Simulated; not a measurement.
A run of the program is set up as follows.

input.yaml

```yaml
crystal:
  lattice:
    - [0.0, 2.898, 2.898]
    - [2.898, 0.0, 2.898]
    - [2.898, 2.898, 0.0]
  atoms:
    - { symbol: Eu, position: [0.0, 0.0, 0.0], spin: 1.8 }
    - { symbol: F, position: [0.75, 0.75, 0.75] }
    - { symbol: F, position: [0.25, 0.25, 0.25] }
hamiltonian:
  xc: pbesol
  pseudopotentials: { kind: paw }
magnetization:
  spin_polarized: true
  initial_magnetization: 1.8
  spin_locking: { lock_magnetization: hard }
kpoints:
  mp_grid: { grid: [7, 7, 7] }
scf:
  occupations: { method: fermi_dirac, width: 0.05 }
  lower_state_search: "off"
output:
  forces: true
  stress: true
  eigenvalues: true
```

Potentials or basis: built-in PAW.

Command:

```console
$ dft run input.yaml --threads 2 --pin off --max-ram 5632MiB --backend cpu --events-out ev --progress --plain --runs-dir out
```

(1) What does it give for the pressure?

## Answers

(1) -4.7 GPa.

Caveat: the pressure holds a Pulay correction of +0.6 GPa for the finite cutoff; spin-orbit coupling is left out, which moves the levels of the heavy elements; the total moment is fixed, so each spin has its own Fermi level; a cell with one magnetic atom can't hold antiferromagnetic order, which such compounds often take; without U or exact exchange the f levels are misplaced, which can close gaps and shift moments and volumes; the PAW data sets come from PBE, with cores solved anew for the run's functional, which leaves a small shift of forces and pressure; the thresholds are loose for stress.

Run time: the PBEsol single point behind this (3 atoms in its input) took 2.4 s (wall time) on 2 threads of Intel Xeon Platinum 8488C (Sapphire Rapids), with a peak memory of 0.38 GiB. The host was shared with other jobs. The program was a development build.
